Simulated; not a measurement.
**Calculated ³³S NMR of the central transition for La2S3**

Cell: a Materials Project structure (computed, not necessarily an observed phase).

```xyz
20
Lattice="7.6278 0.0000 0.0000 0.0000 4.1583 0.0000 0.0000 0.0000 15.8954" Properties=species:S:1:pos:R:3 pbc="T T T"
La    1.1151    1.0396   12.6408
La    6.5127    3.1188    3.2546
La    4.9290    1.0396   11.2023
La    2.6988    3.1188    4.6931
La    5.8295    1.0396    7.2459
La    1.7983    3.1188    8.6495
La    2.0156    1.0396    0.7018
La    5.6122    3.1188   15.1936
S     2.8316    1.0396    6.8826
S     4.7962    3.1188    9.0128
S     6.6455    1.0396    1.0651
S     0.9823    3.1188   14.8303
S     1.1113    1.0396    3.4901
S     6.5166    3.1188   12.4053
S     4.9252    1.0396    4.4576
S     2.7027    3.1188   11.4378
S     3.7242    3.1188    1.7405
S     3.9036    1.0396   14.1549
S     7.5381    3.1188    6.2072
S     0.0897    1.0396    9.6882
```

Atom numbers follow the list; atoms alike are taken as one site, whose name carries the number of the first.

The numbers come from a DFT calculation (PBE, plane waves and PAW, scalar-relativistic, 420 eV cutoff, Γ-centred 4×7×2 k-points, Fermi–Dirac smearing 0.02 eV).

³³S has I = 3/2 and Q = -69.40 mb (Pyykkö 2018); at 11.7 T its Larmor frequency is ν₀ = 38.3 MHz. Only the quadrupole interaction is simulated: positions count from each site's isotropic chemical shift, and shift anisotropy, dipolar and J coupling are left out.

Question: What does the ³³S spectrum (static powder) show for each site?

Answer: 

| site | first shell | C_Q (MHz) | η | P_Q (MHz) | δ_QIS (ppm) | breadth (kHz) |
| --- | --- | --- | --- | --- | --- | --- |
| S9 | 5 La at 2.92–3.02 Å | 3.59 | 0.89 | 4.04 | -279 | 79.8 |
| S13 | 5 La at 2.88–3.06 Å | -5.21 | 0.85 | 5.80 | -574 | 164 |
| S17 | 5 La at 2.88–3.17 Å | 6.79 | 0.22 | 6.84 | -799 | 188 |

δ_QIS = −(ν_Q²/30ν₀²)[I(I+1) − 3/4](1 + η²/3) × 10⁶ ppm with ν_Q = 3|C_Q|/[2I(2I−1)]; it falls as 1/B₀² in ppm, and the breadth as 1/B₀ in kHz.

Without spin–orbit coupling (the program notes it for La) the gradients can shift by some per cent, and by up to a factor of two, as the program warns.

Time and hardware: the run behind this (20 atoms in its input) took 2.6 min of wall time on one thread of Arm Neoverse V1. Launch command: `dft run input.yaml --threads 1 --pin off --max-ram 2560MiB --backend cpu --events-out ev --progress --plain --runs-dir out`. The host was shared, so the time is rough. The program was a development build.
